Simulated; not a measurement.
# TaSe2 (P6_3/mmc): from the listed cell to zero pressure, part 2 of 2

Aim: the volume at which the pressure of TaSe2 (P6_3/mmc) vanishes.

DFT PBE, scalar-relativistic, plane waves, PAW. Earlier steps stand in the parts before. The runs add the D3(BJ) dispersion term to the functional named.

### 3 The same volume, run 2

The input, input.yaml:

```yaml
crystal:
  lattice:
    - [3.4252193747, 0.0, 0.0]
    - [-1.7126096874, 2.966326992, 0.0]
    - [0.0, 0.0, 12.307199435]
  atoms:
    - { symbol: Ta, position: [0.0, 0.0, 0.25], spin: 0.05 }
    - { symbol: Ta, position: [0.0, 0.0, 0.75], spin: 0.05 }
    - { symbol: Se, position: [0.3333333333, 0.6666666667, 0.3863473186] }
    - { symbol: Se, position: [0.6666666667, 0.3333333333, 0.8863473186] }
    - { symbol: Se, position: [0.6666666667, 0.3333333333, 0.6136526814] }
    - { symbol: Se, position: [0.3333333333, 0.6666666667, 0.1136526814] }
basis:
  ecutwfc: 420
  ecutrho_ratio: 4
kpoints:
  mp_grid: { grid: [10, 10, 4] }
hamiltonian:
  xc: pbe
  dispersion: d3bj
scf:
  occupations: { method: gaussian, width: 0.05 }
output:
  forces: true
  stress: true
  eigenvalues: true
  populations: true
magnetization:
  spin_polarized: true
relax:
  f_tol: 0.01
  max_steps: 30
  cell: { stress_tol: 0.04 }
```

On the command line:

```bash
$ dft run input.yaml --threads 4 --pin off --max-ram 10240MiB --backend cpu --events-out ev --progress --plain --runs-dir out
```

Log:

```text
Warning: RAYON_NUM_THREADS=4 ignored (pool sized by the plan → 4); use --threads N
Engine: dft, x86_64-unknown-linux-gnu
Pseudopotentials: kind: paw
Pseudopotential: Ta, paw, valence charge 13, recommended cutoff 420 eV (normal), Ta.paw
Pseudopotential: Se, paw, valence charge 16, recommended cutoff 420 eV (normal), Se.paw
Functional definition: PBE
  parameter kappa = 0.804
  parameter beta = 0.06672455060314922
  exchange = pbe_x(kappa = kappa, mu = beta*pi^2/3)
  correlation = pbe_c(beta = beta)
Crystal: 6 atoms, lattice volume = 125.045 Å³
Basis set: ecut = 420 eV, 2441 PW (Γ), exchange–correlation on 48×48×180 points (8 copies of the dense FFT grid, shifted against one another)
Bands: 55, of which v1, the nominal top of the filled ones, is band 45 counted from 1 (44 counted from 0)
Symmetry: 24 space group operations
Space group: P63/mmc (ITA 194), of the structure as read, at distance tolerance 5.0e-5 Å
Magnetic group: BNS 194.263 (UNI 1493), of the structure as read, at distance tolerance 5.0e-5 Å
k-points: 42 of 400
Non-local potential: Ta, projectors of the file, l = 0: 3, l = 1: 2, l = 2: 2, l = 3: 1
Non-local potential: Se, projectors of the file, l = 0: 2, l = 1: 2, l = 2: 3, l = 3: 1
PAW form: soft (Blöchl's): semilocal exchange-correlation on the pseudo side does not see the compensation charge
PAW one-centre angular grid: Ta, 590 points (default); XC on 64 Gauss nodes
PAW one-centre angular grid: Se, 590 points (default); XC on 64 Gauss nodes
Initial density: superposition of atomic densities (chi_scale 0.1, normalization cell, long waves kept (reshape's long-wave potential 0.07 eV rms))
Starting moments: Σ|m| = 0.1 μB on 2 of 6 sites
Initial wavefunctions: pseudopotential atomic-orbital guess
Functional: x = pbe(κ = 0.804, μ = 0.2195149727645171), c = pbe(β = 0.06672455060314922)
SCF iter   1: F=—  HF=-41750.680854 eV  |F-HF|=—  |Δ(HF+E_count)|=         —  Δρ=2.75e-2 (↑2.72e-2 ↓2.75e-2)  dr2=1.51e1  dr2_m=9.58e-5  M=0.077 μB ∫|m|=0.079 μB  β_m=0.30  ethr=3.10e-3  ⟨swp⟩=6.4  Hψ=17796  notcnv=0
Mixer restart at iter 1: flushing history
preconditioner: auto → Kerker (q_TF=auto, 2.583 Å⁻¹)  [metal: Δε(μ)=0.005 eV  Ē_g=8.659 eV  σ=0.050 eV  W_gap=0.06  n_scr=40 (ndim 8)  ℏωp=19.4 eV  f_vac=0.006  D(μ)=6.60/eV (n_scr^D=66)]
spin=Collinear: Kerker preconditioning applied to the charge; magnetization (m = ρ↑ − ρ↓) channel mixes plain (no charge-response kernel on spin).
SCF iter   2: F=—  HF=-41750.212691 eV  |F-HF|=—  |Δ(HF+E_count)|=   4.68e-1  Δρ=2.14e-2 (↑2.12e-2 ↓2.14e-2)  dr2=1.00e1  dr2_m=6.15e-5  M=0.073 μB ∫|m|=0.076 μB  β_m=0.65  ethr=3.10e-3  ⟨swp⟩=2.0  Hψ=5924  notcnv=0  defer=288
SCF iter   3: F=—  HF=-41748.136569 eV  |F-HF|=—  |Δ(HF+E_count)|=    2.08e0  Δρ=5.60e-3 (↑5.57e-3 ↓5.60e-3)  dr2=3.32e-1  dr2_m=1.76e-5  M=0.046 μB ∫|m|=0.052 μB  β_m=0.70  ethr=3.10e-3  ⟨swp⟩=3.1  Hψ=6818  notcnv=0  defer=290
SCF iter   4: F=—  HF=-41748.348245 eV  |F-HF|=—  |Δ(HF+E_count)|=   2.12e-1  Δρ=3.94e-3 (↑3.94e-3 ↓3.89e-3)  dr2=1.33e-1  dr2_m=4.50e-6  M=0.043 μB ∫|m|=0.047 μB  β_m=0.85  ethr=3.69e-4  ⟨swp⟩=3.5  Hψ=9473  notcnv=0  defer=224
SCF iter   5: F=—  HF=-41748.343125 eV  |F-HF|=—  |Δ(HF+E_count)|=         —  Δρ=1.63e-3 (↑1.54e-3 ↓1.63e-3)  dr2=4.60e-2  dr2_m=8.93e-6  M=0.031 μB ∫|m|=0.032 μB  β_m=0.85  ethr=1.48e-4  ⟨swp⟩=3.0  Hψ=7661  notcnv=0  defer=224
SCF iter   6: F=—  HF=-41748.362611 eV  |F-HF|=—  |Δ(HF+E_count)|=   1.95e-2  Δρ=7.78e-4 (↑7.08e-4 ↓7.78e-4)  dr2=7.92e-3  dr2_m=5.27e-6  M=0.022 μB ∫|m|=0.024 μB  β_m=0.93  ethr=5.12e-5  ⟨swp⟩=2.0  Hψ=6302  notcnv=0  defer=224
SCF iter   7: F=—  HF=-41748.363976 eV  |F-HF|=—  |Δ(HF+E_count)|=   1.37e-3  Δρ=2.86e-4 (↑2.86e-4 ↓2.68e-4)  dr2=7.62e-4  dr2_m=1.29e-6  M=0.011 μB ∫|m|=0.012 μB  β_m=0.96  ethr=8.80e-6  ⟨swp⟩=2.0  Hψ=6276  notcnv=0  defer=224
SCF iter   8: F=—  HF=-41748.364477 eV  |F-HF|=—  |Δ(HF+E_count)|=   5.02e-4  Δρ=7.72e-5 (↑7.72e-5 ↓6.65e-5)  dr2=3.93e-5  dr2_m=8.00e-7  M=0.008 μB ∫|m|=0.009 μB  β_m=0.98  ethr=8.47e-7  ⟨swp⟩=2.1  Hψ=5853  notcnv=0  defer=216
SCF iter   9: F=—  HF=-41748.364515 eV  |F-HF|=—  |Δ(HF+E_count)|=   3.76e-5  Δρ=3.39e-5 (↑3.39e-5 ↓2.29e-5)  dr2=6.81e-6  dr2_m=2.56e-7  M=0.005 μB ∫|m|=0.005 μB  β_m=0.99  ethr=4.36e-8  ⟨swp⟩=2.0  Hψ=7932  notcnv=0  defer=216
SCF iter  10: F=—  HF=-41748.364517 eV  |F-HF|=—  |Δ(HF+E_count)|=   2.37e-6  Δρ=1.03e-5 (↑1.03e-5 ↓1.01e-5)  dr2=2.34e-7  dr2_m=8.12e-8  M=0.003 μB ∫|m|=0.003 μB  β_m=1.00  ethr=7.56e-9  ⟨swp⟩=2.0  Hψ=8234  notcnv=0  defer=216
SCF iter  11: F=—  HF=-41748.364518 eV  |F-HF|=—  |Δ(HF+E_count)|=   3.64e-7  Δρ=4.88e-6 (↑4.29e-6 ↓4.88e-6)  dr2=1.92e-8  dr2_m=2.07e-8  M=0.001 μB ∫|m|=0.001 μB  β_m=1.00  ethr=2.60e-10  ⟨swp⟩=2.1  Hψ=8268  notcnv=0  defer=216
SCF iter  12: F=—  HF=-41748.364518 eV  |F-HF|=—  |Δ(HF+E_count)|=   5.26e-8  Δρ=2.62e-6 (↑2.12e-6 ↓2.62e-6)  dr2=4.41e-9  dr2_m=5.97e-9  M=0.001 μB ∫|m|=0.001 μB  β_m=1.00  ethr=2.13e-11  ⟨swp⟩=2.1  Hψ=8385  notcnv=0  defer=216
SCF iter  13: F=—  HF=-41748.364518 eV  |F-HF|=—  |Δ(HF+E_count)|=   2.01e-8  Δρ=9.27e-7 (↑7.08e-7 ↓9.27e-7)  dr2=1.03e-9  dr2_m=5.99e-10  M=0.000 μB ∫|m|=0.000 μB  β_m=1.00  ethr=4.90e-12  ⟨swp⟩=2.9  Hψ=8974  notcnv=0  defer=216
SCF iter  14: F=-41748.364518 eV  HF=-41748.364518 eV  |F-HF|=1.46e-11  |Δ(HF+E_count)|=   2.32e-9  Δρ=2.00e-7 (↑2.00e-7 ↓1.54e-7)  dr2=1.42e-10  dr2_m=1.09e-11  M=0.000 μB ∫|m|=0.000 μB  ethr=1.14e-12  ⟨swp⟩=7.8  Hψ=17061  notcnv=0
WARN: the starting moments were not kept: the SCF closed with an absolute magnetisation of 4.8e-5 μB, where they sum to 0.1 μB in size (2 sites). That is at most 0.1 of that sum. Measured as dr2_m measures the in/out step, that magnetisation stands 1.5e-10 eV from none, at or under the dr2_threshold of 1.0e-7 eV: it is no larger than a step whose dr2_m would equal this threshold. The system may hold no moment; this SCF shows only that its start led to no more than that. To try another start: raise the starting moments (crystal.atoms[].spin, magnetization.per_species, magnetization.initial_magnetization, or on a non-collinear deck that types none of these the spinor_matrix: blocks that start its atoms; where the total moment is fixed, keep their sum and leave initial_magnetization as it is; typed ones take the place of any that the run laid by itself, positive ones on a crystal's lanthanoids without a Hubbard term where scf.initial_density.shell_occupations: [] is typed) or, if the notice of its spin-set hold's release reads "site moments contracting" or "site moments show no strong build", lengthen the hold (scf.mixing.spin_hold: { on: { confirm: 4 } }). Each may lead to a state that holds a moment. A second SCF, from the converged charge density, with the starting moments and any scf.initial_density.shell_occupations laid on it anew, would have followed, and was not run: the deck does not ask for one (magnetization.retry_lost_moments is false, the default). To let it run, set magnetization.retry_lost_moments: true and run the deck again, where that key's refused combinations let it; where memory then withholds it, that run's warning says so.
SCF 1 converged in 14 iterations: F = -41748.364518 eV  dr2 = 1.42e-10
relax step   1: F+E_penalty+E_count = -41748.36451789 eV  Δ(F+E_penalty+E_count) = +0.000e0 eV  max|allowed force component| = 3.860e-3 eV/Å  Δτ_max = 0.0000 Å  P = -0.017 GPa  Ω = 125.045 Å³  (14 SCF iters, dr2 threshold 1.00e-7 eV, accepted)
[... 17 lines left out ...]
relax step   2: F+E_penalty+E_count = -41748.36415201 eV  Δ(F+E_penalty+E_count) = +3.659e-4 eV  max|allowed force component| = 2.302e-2 eV/Å  Δτ_max = 0.0020 Å  P = +0.123 GPa  Ω = 124.985 Å³  energy of the carried Pulay correction = +4.793e-6 eV  (8 SCF iters, dr2 threshold 7.18e-8 eV, rejected (line search))
[... 17 lines left out ...]
relax step   3: F+E_penalty+E_count = -41748.36468829 eV  Δ(F+E_penalty+E_count) = -1.704e-4 eV  max|allowed force component| = 1.388e-3 eV/Å  Δτ_max = 0.0022 Å  P = +0.001 GPa  Ω = 125.162 Å³  energy of the carried Pulay correction = -2.253e-5 eV  (11 SCF iters, accepted)
[... 13 lines left out ...]
relax step   4: F+E_penalty+E_count = -41748.36470906 eV  Δ(F+E_penalty+E_count) = -2.077e-5 eV  max|allowed force component| = 1.391e-3 eV/Å  Δτ_max = 0.0000 Å  P = +0.002 GPa  Ω = 125.162 Å³  stress off target by 3.55e-2 GPa  SCF on the basis re-selected at this cell (its energy is not comparable with the rows above)  (7 SCF iters)
basis re-selected at this cell: Δ(F+E_penalty+E_count) = -2.077e-5 eV, ΔP = +0.000 GPa vs the last step (what re-selecting the basis moved, of the pressure what is left beyond the Pulay correction that the steps carried, after the strain that the cell walked since its last selection, with what the two solves' SCF thresholds leave and, on support functions, any second-order correction that the steps lacked; it is no measure of the basis error at this ecutwfc). This SCF's stress stands 3.55e-2 GPa from its target on what of the cell is left free (relax.cell.stress_tol is 4.00e-2 GPa) and its largest allowed force component is 1.39e-3 eV/Å (relax.f_tol is 1.00e-2 eV/Å): within both
SCF converged after 7 iterations
Magnetization: -0.0000 μB (45.0000 up, 45.0000 down)
Absolute magnetization: 0.0000 μB (∫|ρ↑−ρ↓|, with the PAW one-centre terms)
Spin contamination: 0.0000 ħ² per cell (⟨S²⟩ above its minimum at these occupations)
Per-site moments (μB) at R_I (Å): [(-6.259039027551129e-8, 1.0698275746650052), (-6.259039031776123e-8, 1.0698275746650052), (-2.577577862332854e-9, 1.0698275746650052), (-2.5775778470779955e-9, 1.0698275746650052), (-2.5775778623228635e-9, 1.0698275746650057), (-2.577577817105332e-9, 1.0698275746650054)]
Free energy (F): -41748.364709 eV
Harris-Foulkes:  -41748.364709 eV  (|F-HF|=4.37e-11)
Internal energy: -41748.358766 eV  (E = F + TS)
E sigma→0 (E₀):  -41748.361737 eV
Entropy (-TS):   -0.005943 eV (-0.991 meV/atom)
Fermi energy:    12.071471 eV
--- Per-component energies (eV) ---
  E_band       = -1667.488774
  E_kinetic    = 1210.168520
  E_local      = -10554.013424  (includes V_loc(G=0)·N_el)
  E_nonlocal   = -2354.160170
  E_hartree    = 5092.612568
  E_xc         = -856.520392
  E_vxc        = -804.598763  (∫ρ·V_xc dr)
  E_paw        = -24438.307455  (= ΣΔE_a)
  E_vpaw       = 649.891921  (= ΣTr[D̂ρ^β])
  E_aug_tail   = -0.001999  (compensation charges beyond the density's cutoff)
  E_ewald      = -9845.333644
  E_disp       = -2.802770  (pairwise vdW)
  E_smearing   = -0.005943  (= −TS)
  E_closure    = 0.000000  (closes the sum)
  Σ components = -41748.364709   (vs F -41748.364709, Δ=0.00e0)
--- Forces (eV/Å), atoms counted from 1 ---
  atom   1  Ta     0.00000000     0.00000000     0.00000000
  atom   2  Ta    -0.00000000    -0.00000000    -0.00000000
  atom   3  Se     0.00000000     0.00000000     0.00139119
  atom   4  Se    -0.00000000    -0.00000000     0.00139119
  atom   5  Se    -0.00000000    -0.00000000    -0.00139119
  atom   6  Se     0.00000000     0.00000000    -0.00139119
  max |Σ_I F_I| component: 1.16e-17 eV/Å
--- Stress (GPa, compression-positive) ---
       -0.015357       0.000000       0.000000
        0.000000      -0.015357      -0.000000
        0.000000      -0.000000       0.035491
  P = ⅓ Tr σ = 0.0016 GPa (0.016 kbar)
--- Band table (eV; the first three rows and the last of 84) ---
  k-point 0 ↑: bands = ["-55.9301", "-55.9301", "-35.2091", "-35.2091", "-35.2086", "-35.2086", "-35.2085", "-35.2085", "-35.2081", "-35.2081", "-35.1983", "-35.1983", "-35.1980", "-35.1980", "-35.1976", "-35.1976", "-35.1973", "-35.1973", "-35.1939", "-35.1936", "-35.1919", "-35.1916", "-22.4420", "-22.4419", "-22.3656", "-22.3656", "-22.3656", "-22.3656", "-2.4160", "-1.9467", "-1.3720", "-0.6314", "5.6188", "7.2486", "9.0304", "10.0834", "10.0834", "10.1612", "10.1612", "11.1489", "11.1489", "11.2250", "11.2250", "12.2301", "12.2715", "13.4392", "15.0906", "15.0906", "15.2187", "15.2187", "15.4504", "15.4504", "15.4630", "15.4630", "16.4217"]
[... 3 lines left out ...]
--- Relaxed structure (3 steps of the walk, 2 accepted, 1 SCFs on fresh bases) ---
  F+E_penalty+E_count = -41748.36470906 eV   max|allowed force component| = 1.391e-3 eV/Å   (the final SCF, on the basis selected at the relaxed cell)
  cell:  # Å, volume = 125.1622 Å³
    - [3.4233259537090013, 2.8851449740542603e-11, 0.0]
    - [-1.7116629768794869, 2.9646872413321605, 0.0]
    - [0.0, 0.0, 12.33235721705855]
  atoms:
    - { symbol: Ta, position: [-2.591877378480882e-34, -4.184147116586364e-34, 0.25000000000000006] }
    - { symbol: Ta, position: [1.7365506732284011e-34, 4.472708986705831e-34, 0.7500000000000001] }
    - { symbol: Se, position: [0.33333333333333337, 0.6666666666666666, 0.38616825356942086] }
    - { symbol: Se, position: [0.6666666666666667, 0.3333333333333333, 0.886168253569421] }
    - { symbol: Se, position: [0.6666666666666667, 0.3333333333333333, 0.6138317464305793] }
    - { symbol: Se, position: [0.33333333333333337, 0.6666666666666666, 0.11383174643057921] }
--- Löwdin populations: 6 sites ---
  site symbol       q [e]    m [muB]
     0     Ta     12.5250    -0.0000
     1     Ta     12.5250    -0.0000
     2     Se     16.1458    -0.0000
     3     Se     16.1458    -0.0000
     4     Se     16.1458    -0.0000
     5     Se     16.1458    -0.0000
  spilling = 0.004077 (of n_electrons = 90.000000)
```

Wall time 1.7 min (4 threads of AMD EPYC (Zen 3), shared host); peak memory 0.82 GiB.

Step by step:

| step | energy from step 1 (meV/atom) | largest force component (eV/Å) | pressure (GPa) | volume (Å³/atom) |
| --- | --- | --- | --- | --- |
| 1 | 0.0 | 0.004 | -0.02 | 20.841 |
| 2 | 0.1 | 0.023 | 0.12 | 20.831 |
| 3 | 0.0 | 0.001 | 0.00 | 20.860 |
| 4 | 0.0 | 0.001 | 0.00 | 20.860 |

Step 1 is the start. Step 2 was tried and not accepted. Step 4 repeats the geometry before it on a plane-wave basis chosen anew for the final cell, which leaves the energy as it was.

Read off: volume 20.860 Å³/atom, pressure 0.00 GPa, metallic, no moment left.

### 4 The runs together

| run | functional | volume (Å³/atom) | pressure (GPa) | energy from the first of its functional (meV/atom) | k mesh |
| --- | --- | --- | --- | --- | --- |
| 1 | PBE | 20.841 | -0.02 | 0.0 | 10×10×2 |
| 2 | PBE | 20.860 | 0.00 | -2.0 | 10×10×4 |

### 5 Results

The summary covers parts 1 to 2. Changes of volume or cell count from the first structure of part 1.

```
         quantity                                                                        value
           volume                                                               20.860 Å³/atom
         pressure                                                                     0.00 GPa
conventional cell  a = 3.423 Å, b = 3.423 Å, c = 12.332 Å, α = 90.00°, β = 90.00°, γ = 120.00°
  gap on the mesh                                                                 none (metal)
```

**Reading.** The volume went from 23.41 to 20.86 Å³/atom (-10.9 %), where 0.00 GPa is left. Spin–orbit coupling is left out, though the cell holds Ta; in elements this heavy it can shift levels and gaps by tenths of an eV. A run loses the moments it was seeded with; other starts can end magnetic.
